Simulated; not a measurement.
Runs of the program on Cr. Symmetry: Cmcm, No. 63, orthorhombic system. Conventional cell: a = 2.294 Å, b = 4.934 Å, c = 4.064 Å, α = 90.00°, β = 90.00°, γ = 90.00°. Around Cr (site symmetry m2m) lie 8 Cr at 2.29 to 2.62 Å. This isn't the form of Cr at room conditions, which is bcc.

```tsv
spin	fixed moment (μB)	k mesh	pressure (GPa)	moment (μB)	largest force (eV/Å)
off	-	13 × 13 × 7	7.6	-	0.18
collinear, program default start	0.0	11 × 11 × 6	(b)	0.00	0.17
collinear, ferromagnetic start	4.5	11 × 11 × 6	38.8	4.50	0.46
collinear, ferromagnetic start	1.5	11 × 11 × 6	10.9	1.50	(a)
collinear, ferromagnetic start	7.5	11 × 11 × 6	92.7	7.50	0.68
```

Alike in all rows: task single point; level PBE; potentials or basis built-in PAW; cell as given; cutoff (eV) 420; smearing fermi-dirac 0.05 eV.

Fill in the values left out.

(a) 0.26; (b) 7.4.

Caveats: the total moment is fixed, so each spin has its own Fermi level (some runs); the thresholds are loose for stress (some runs); the pressure on the cell as given is tens of GPa (some runs).

Cost: 5 timed runs behind this (PBE single point; inputs of 2 atoms) needed 1.4 to 7 s of wall time each (median 4.9 s), on 2 threads of Arm Neoverse V1 or Intel Xeon 6975P-C (Granite Rapids). The hosts were shared with other jobs. The program was a development build.
